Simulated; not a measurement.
# EuZn2P2

**What was measured.** “Dipolar Magnetic Interactions and A-type Antiferromagnetic Order in the Zintl Phase Insulator EuZn2P2”, 2022, arxiv:2203.12739 reports, for a bulk crystal of EuZn2P2 at 213 K: lattice constant a 4.08497 ± 0.00018 Å; lattice constant c 7.0019 ± 0.0004 Å.

The results are compared with them further down.

Method: PBE, scalar-relativistic; collinear spin; PAW, 420 eV, Γ-centred 8×8×4 mesh, 0.05 eV Gaussian smearing; PAW files: the program's generated set soft_2.

```cif
data_structure
_symmetry_space_group_name_H-M 'P 1'
_symmetry_Int_Tables_number 1
_cell_length_a 4.0863
_cell_length_b 4.0863
_cell_length_c 6.8634
_cell_angle_alpha 90.000
_cell_angle_beta 90.000
_cell_angle_gamma 120.000
_cell_volume 99.25
loop_
_atom_site_label
_atom_site_type_symbol
_atom_site_fract_x
_atom_site_fract_y
_atom_site_fract_z
_atom_site_occupancy
Eu1 Eu 0.00000 0.00000 0.00000 1
P1 P 0.66667 0.33333 0.73332 1
P2 P 0.33333 0.66667 0.26668 1
Zn1 Zn 0.66667 0.33333 0.36469 1
Zn2 Zn 0.33333 0.66667 0.63531 1
```

The chain of runs began from a structure of the Materials Project database, expanded in volume; all values here are this work's own. Such entries can be computed or ordered models and not known phases.

Magnetic state: ferromagnetic, site spin moments Eu 6.72 μB.

The cell above was scaled in volume, and shape and atoms were relaxed at each volume within its symmetry. Energies are counted from the cell above.

```json
{"V (Å³/atom)": "18.758", "ΔE (meV/atom)": "13.60", "P from the stress (GPa)": "4.21"}
{"V (Å³/atom)": "19.055", "ΔE (meV/atom)": "7.00", "P from the stress (GPa)": "2.93"}
{"V (Å³/atom)": "19.452", "ΔE (meV/atom)": "1.70", "P from the stress (GPa)": "1.39"}
{"V (Å³/atom)": "19.849", "ΔE (meV/atom)": "0.00", "P from the stress (GPa)": "0.00"}
{"V (Å³/atom)": "20.246", "ΔE (meV/atom)": "1.57", "P from the stress (GPa)": "-1.25"}
{"V (Å³/atom)": "20.643", "ΔE (meV/atom)": "6.07", "P from the stress (GPa)": "-2.37"}
{"V (Å³/atom)": "21.239", "ΔE (meV/atom)": "17.65", "P from the stress (GPa)": "-3.80"}
{"V (Å³/atom)": "21.834", "ΔE (meV/atom)": "34.05", "P from the stress (GPa)": "-5.03"}
```

Q: Do the energies and the pressures agree? Compare −ΔE/ΔV between neighbouring points (1 meV/Å³ = 0.1602 GPa) with the mean of their pressures.

A: 
```csv
interval (Å³/atom),−ΔE/ΔV (GPa),mean P (GPa)
18.76 to 19.06,3.6,3.6
19.06 to 19.45,2.1,2.2
19.45 to 19.85,0.7,0.7
19.85 to 20.25,-0.6,-0.6
20.25 to 20.64,-1.8,-1.8
20.64 to 21.24,-3.1,-3.1
21.24 to 21.83,-4.4,-4.4
```
They differ by 0.03 GPa at most.

Q: What do the two routes give for V0, B0 and B0′?

A: A third-order Birch–Murnaghan fit of the energies: V0 = 19.85 Å³/atom, B0 = 66 GPa, B0′ = 4.6. A polynomial of P in ln V, with B = −dP/d ln V at P = 0: V0 = 19.85 Å³/atom, B0 = 66 GPa, B0′ = 4.6.

B0·V0 = 65.6 GPa × 19.85 Å³ = 8.13 eV/atom sets the scale: near the minimum ΔE ≈ ½ B0 V0 x², with x = V/V0 − 1, and a pressure of 0.7 GPa squeezes the volume by about 1 %. At the ends of the curve: x = −5.5 % predicts 12.2 meV/atom and the run gives 13.6; x = +10.0 % predicts 40.8 meV/atom and the run gives 34.1. The curve is steeper than the parabola on the compressed side and flatter on the expanded side: the bulk modulus rises with pressure.

**Against experiment.** Against the measured lattice constant a of EuZn2P2, 4.08497 Å (213 K; “Dipolar Magnetic Interactions and A-type Antiferromagnetic Order in the Zintl Phase Insulator EuZn2P2”, 2022, arxiv:2203.12739), the calculated 4.086 Å is off by 0.0 %. 2 values of this kind are on record (4.08497 to 4.08685 Å); this one was drawn at random, those with a stated uncertainty first. A measured lattice constant c of EuZn2P2 is 7.0019 Å (213 K; “Dipolar Magnetic Interactions and A-type Antiferromagnetic Order in the Zintl Phase Insulator EuZn2P2”, 2022, arxiv:2203.12739); the calculated 6.863 Å misses it by -2.0 %. 2 values of this kind are on record (7.0019 to 7.00784 Å); this one was drawn at random, those with a stated uncertainty first. The calculation is for a static lattice, without zero-point motion or thermal expansion, which are too small to cover a miss of this size.

 Spin–orbit coupling, which matters for such heavy elements, is left out. The run wasn't fully tested for a lower electronic state. Site moments are of spin, integrated over atomic spheres. The run is a metal.

Time and hardware: 8 of the runs behind this (inputs of 5 atoms) needed 17 to 42 s of wall time each (median 20 s), on 4 threads of AMD EPYC 7R43 (Zen 3). Launch command: `dft run input.yaml --threads 4 --pin off --max-ram 7168MiB --backend cpu --events-out ev --progress --plain --runs-dir out`. The hosts were shared, so the times are rough. The program was a development build.
